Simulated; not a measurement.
Si: the effect of functional

Si:

```
Si
1.0
    -1.63769    1.63769    1.32907
     1.63769   -1.63769    1.32907
     1.63769    1.63769   -1.32907
Si
1
Direct
  0.00000 0.00000 0.00000
```

This isn't the form of Si at room conditions, which is diamond.

The cell isn't the ideal one: volume scaled by 1.02.

Alike in all runs:

* Program: an electronic-structure code
* Task: single point
* Potentials or basis: built-in PAW
* k mesh: 13 × 13 × 13
* Occupations: fermi-dirac, width 0.05 eV
* Spin: no spin polarisation

```csv
functional,cutoff,pressure (GPa)
LDA,420 eV (not typed: the program's choice for these potentials),-2.0
PBEsol,420 eV (not typed: the program's choice for these potentials),?
r2SCAN,500 eV (not typed: the program's choice for these potentials),-1.8
```

Question: What does the run with functional PBEsol give?

Answer: Pressure -1.0 GPa.

Caveats: the PAW data sets come from PBE, with cores solved anew for the run's functional, which leaves a small shift of forces and pressure.

Wall time of the runs: LDA single point, 4.2 s; PBEsol single point, 4.8 s; r2SCAN single point, 8.3 s. They ran on 2 threads of Intel Xeon at 2.5 GHz (Skylake/Cascade Lake). Each time covers all that its run computed. The hosts were shared, and the program was a development build.
